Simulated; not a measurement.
This script for a convergence test of the k-point mesh of GaSb, space group Immm with the program, Python API holds a mistake.

Script `kconv_gasb.py`:
```python
"""k-point test for GaSb."""

import logging
import sys

import dft as az
from ase import Atoms
import matplotlib.pyplot as plt

logging.basicConfig(stream=sys.stdout, format="%(levelname)s:%(name)s:%(message)s")
log = logging.getLogger("calc")
log.setLevel(logging.INFO)

atoms = Atoms(
    ["Ga", "Sb"],
    scaled_positions=[
        (0.0, 0.0, 0.0),
        (0.5, 0.5, 0.0),
    ],
    cell=[
        (-1.555901, 2.675003, 2.893313),
        (1.555901, -2.675003, 2.893313),
        (1.555901, 2.675003, -2.893313),
    ],
    pbc=True,
)
system = az.Crystal.from_ase(atoms)

calc = (
    system.calculation()
    .functional("lda")
    .occupations(az.OccupationsMethod.FIXED)
    .stress()
)

rows = []
for value in [(4, 4, 4), (6, 6, 6), (8, 8, 8), (10, 10, 10)]:
    summary = calc.kpoints(*value).run(threads=1).report
    rows.append((value, summary["free_energy_ev"] / len(summary["lattice"]["sites"]), summary["n_iterations"], sum(summary["stress_gpa"][i][i] for i in range(3)) / 3, summary["n_kpoints"]))

log.info("        mesh   F/atom (eV)    iterations       P (GPa)      k-points")
for row in rows:
    log.info(f"{str(row[0]):>12s}  {row[1]:12.5f}  {row[2]:12d}  {row[3]:12.3f}  {row[4]:12d}")

# differences from the last row
for row in rows[:-1]:
    shift = 1000 * (row[1] - rows[-1][1])
    log.info(f"{row[0]}: {shift:+.2f} meV/atom" + ("  (within 5 meV)" if abs(shift) < 5 else ""))
plt.figure(figsize=(4.5, 3))
plt.plot([str(row[0]) for row in rows], [1000 * (row[1] - rows[-1][1]) for row in rows], "o-")
plt.xlabel("mesh")
plt.ylabel("F - F(last) (meV/atom)")
plt.tight_layout()
plt.savefig("kconv.png", dpi=100)
```

Output of `python kconv_gasb.py`:
```text
DeckWarning: basis.ecutwfc = 420 eV, auto-derived from the records' recommended cutoffs: set by Ga (normal level)
RunWarning: iter 1: σ=0 fill of 14 bands saw a band overlap (occupied 11.0888 eV > unoccupied 7.8948 eV) — on an unconverged iterate often a transient of an unconverged empty band; one that stands at the close is told there (band_overlap_at_count); if the run fails to converge, the spectrum is likely genuinely metallic at σ=0 — use a smearing of finite width or the tetrahedron method (which not every kind of run takes: see the entry of scf.occupations.method in the input reference), with at least one empty band (raise scf.n_extra_bands, or leave it out; where the count is already the smallest k-point's plane-wave count, raise basis.ecutwfc first)
RunWarning: the bands overlap at the fill by count (14 filled at each k-point of a channel): the highest filled level, 11.068830 eV at k-index 9, stands 3.1899 eV over the lowest empty one, 7.878922 eV at k-index 2, so that a fill of the lowest levels lies lower and no gap is reported. A metal, or a carrier in a host's bands, wants a smearing of finite width or the tetrahedron method (`scf.occupations.method`). A defect's level that its images broaden is meant whole, and this fill is then the right one; a shifted mesh or single k-points narrow the overlap
Traceback (most recent call last):
  File "kconv_gasb.py", line 38, in <module>
    summary = calc.kpoints(*value).run(threads=1).report
              ~~~~~~~~~~~~~~~~~~~~~~~~^^^^^^^^^^^
  ...
dft.NonConvergedError: did not converge after 100 iterations: dr2 = 1.84e-4 (threshold 1.00e-7), under the density mixer `msr1`, which `scf.mixing.algorithm: auto` chose by the deck's other keys (type `scf.mixing.algorithm: msr1` to keep it); at k-index 44, counted from 0 in this SCF's own list of k-points, the highest band that the last eigensolve's fill by count filled, 6.719722 eV, and the lowest that it left empty, 6.719834 eV, lay 1.121e-4 eV apart, the closest at any k-point: where those lie closer than the levels still move from one iteration to the next, and no symmetry of the run holds them equal, such a fill need not settle, and opposed starting moments at zero total moment, or else a narrow smearing, may settle it (`scf.occupations.method`, Limitations, in the input reference); raise `scf.max_iter`, which need not help a stalled SCF, or adjust the mixing (`scf.mixing`) or, under a smearing, its width (`scf.occupations.width`, in either direction: another width is another result); this SCF holds its density and magnetisation to the symmetry operations that it keeps, and cannot end on a state that breaks one of them: if the state sought breaks one, re-run with [...]
```
(Warnings from the package without file and line, shortened, repeats left out; library frames cut from the traceback.)

What is wrong, and how is it mended?

The fault: fixed occupations, though the bands overlap at this level of theory. Mended:

```diff
--- before
+++ after
@@ -31,3 +31,3 @@
     .functional("lda")
-    .occupations(az.OccupationsMethod.FIXED)
+    .occupations("fermi_dirac", width=0.05)
     .stress()
```

The mended script runs so:

Output of `python kconv_gasb.py`:
```text
DeckWarning: basis.ecutwfc = 420 eV, auto-derived from the records' recommended cutoffs: set by Ga (normal level)
INFO:calc:        mesh   F/atom (eV)    iterations       P (GPa)      k-points
INFO:calc:   (4, 4, 4)   -5021.28322             7        -5.203            18
INFO:calc:   (6, 6, 6)   -5021.35028             7        -4.333            46
INFO:calc:   (8, 8, 8)   -5021.34148             8        -4.576            95
INFO:calc:(10, 10, 10)   -5021.34085             7        -4.510           171
INFO:calc:(4, 4, 4): +57.63 meV/atom
INFO:calc:(6, 6, 6): -9.44 meV/atom
INFO:calc:(8, 8, 8): -0.64 meV/atom  (within 5 meV)
```
(Warnings from the package without file and line.)

Reading the output:
- Pressure is positive in compression.
- This cell is a computed structure, which may not be the phase found in nature.
- Shifts are counted from the finest mesh, which is itself no proven limit.
- Run time: 20 s on 1 thread of Arm Neoverse V1, with other jobs on the host, peak memory 0.52 GiB.
